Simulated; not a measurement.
# LiAlO₂: energy along a strain

LiAlO₂, R-3m, a = 2.772 Å, c = 13.945 Å. The structure is a Materials Project entry; whether it is the stable form wasn't checked. The program: LDA, PAW, 420 eV, Γ-centred 9×9×9 mesh on 4 atoms, Gaussian smearing 0.05 eV; no spin polarisation. Cell vectors (Å): 1.386 0.800 4.648; -1.386 0.800 4.648; 0.000 -1.601 4.648. The cell is strained by x per cent times the pattern (0 0 0 0 0 1) in the order xx yy zz yz xz xy (engineering shears), with fractional coordinates held. y is the free energy over the start, V0 = 7.735 Å³/atom. Symmetry makes y even in x.

```tsv
x (%)	y (meV/atom)
-2.00	?
-1.00	0.43
0.00	0.00
0.50	0.11
1.25	0.67
1.50	0.96
1.75	1.30
```

**Question.** Fit y = c2 x² + c4 x⁴ to the other rows, get the stiffness along the pattern, and predict the missing energy.

**Answer.** Least squares on the rows shown. y = 0.4333 x² − 0.002901 x⁴. The clamped-ion stiffness p·C·p = 2 × 4.333 eV × 160.2 / 7.735 Å³ = 179 GPa, which is C66 in these axes. At x = -2.00 the fit asked for gives 1.69 meV/atom. The run gave 1.71 meV/atom, so the fit is 0.02 meV/atom too low, a small miss on the scale of the series.

Timing: 7 of the runs behind this (LDA single point; inputs of 4 atoms) took 2.1 to 8.1 s of wall time each (median 8 s), on one thread (processor not recorded). The program was a development build.
